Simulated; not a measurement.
O on a Sn site in SnO2

The calculation used an electronic-structure code, DFT PBE, scalar-relativistic, plane waves, PAW. Settings: 420 eV cutoff, 3×3×3 k-mesh, Gaussian smearing of 0.01 eV, collinear spin in charge +1 alone.

Host crystal, relaxed:

```xyz
6
Lattice="4.8265 0.0000 0.0000 0.0000 4.8284 0.0000 0.0000 0.0000 3.2382" Properties=species:S:1:pos:R:3 pbc="T T T"
Sn    2.4133    2.4142    1.6191
Sn    0.0000    0.0000    0.0000
O     1.4793    1.4807    0.0000
O     3.8926    0.9335    1.6191
O     0.9339    3.8949    1.6191
O     3.3472    3.3477    0.0000
```

Supercell of 24 atoms, rows in host cell vectors: 1 -1 0; 1 1 0; -1 0 2. Atoms relax at the host's cell from a start displaced at random by 0.05 Å near the defect, so other minima may exist. The cell is small, so energies carry finite-size errors of tenths of an eV. The host's Kohn–Sham gap is 0.68 eV. Atoms are taken from and returned to the elements' standard states. Charged cells are corrected for image charges with the computed static dielectric tensor (mean 13.0) and aligned with the host's potential at far atoms (alignment terms reach 2.73 eV; the program doubts the alignment in some charges, where it is up to 2.73 eV). No band-filling term is added, and the Fermi level counts from the host's valence band top.

Starting moments were lost in some runs.

Defect: O on a Sn site set at (0.500, 0.500, 0.500) of the host cell. In charges +2, +1, 0 some atom moved by up to 0.7 Å, so the relaxed defect can differ in kind from the start. Before relaxation its nearest neighbours are 6 O at 2.09 Å.

```json
{"charge": "+2", "E_f at the valence band top (eV)": "11.28", "over the neutral state (eV)": "0.88", "moment (μB)": "0.00", "largest move (Å)": "0.64", "atoms near the site": "1 O at 1.20 Å, 1 O at 1.83 Å, 1 O at 1.84 Å, 2 O at 2.64 Å, 1 O at 2.70 Å, 1 Sn at 2.88 Å"}
{"charge": "+1", "E_f at the valence band top (eV)": "10.55", "over the neutral state (eV)": "0.15", "moment (μB)": "1.00", "largest move (Å)": "0.70", "atoms near the site": "1 O at 1.23 Å, 1 O at 1.62 Å, 1 O at 2.21 Å, 1 O at 2.35 Å, 1 O at 2.77 Å, 1 O at 2.84 Å, 1 Sn at 2.98 Å"}
{"charge": "0", "E_f at the valence band top (eV)": "10.40", "over the neutral state (eV)": "0.00", "moment (μB)": "0.00", "largest move (Å)": "0.68", "atoms near the site": "1 O at 1.21 Å, 1 O at 1.99 Å, 1 O at 2.03 Å, 1 O at 2.41 Å, 1 O at 2.43 Å, 1 O at 2.85 Å"}
```

Among the charges computed the stable one is 0 at the valence band top and stays so across the gap. In charge +2, +1 the extra carrier would gain by moving to a band edge of the host, so it isn't bound in the gap. In charge +2 the cell has partly filled bands: a level of the defect may be part filled, the carrier may sit in the host's bands, or levels may cross between the k points, so transitions that involve it are doubtful.

Cost: 6 of the runs behind this (inputs of 2 to 24 atoms) took 3.9 s to 11 min of wall time each (median 81 s), on 1 to 4 threads of Arm Neoverse V2 or Intel Xeon 6975P-C (Granite Rapids), where recorded. Of these: PBE single point, 3.9 s on 4 threads; PBE relaxation (3 runs), 2 to 11 min each on 4 threads. Launch command of the longest: `dft run input.yaml --threads 4 --pin off --max-ram 10240MiB --backend cpu --events-out ev --progress --plain --runs-dir out`. Each time covers all that its run computed. Some machines were shared, so the times are rough. The program was a development build.
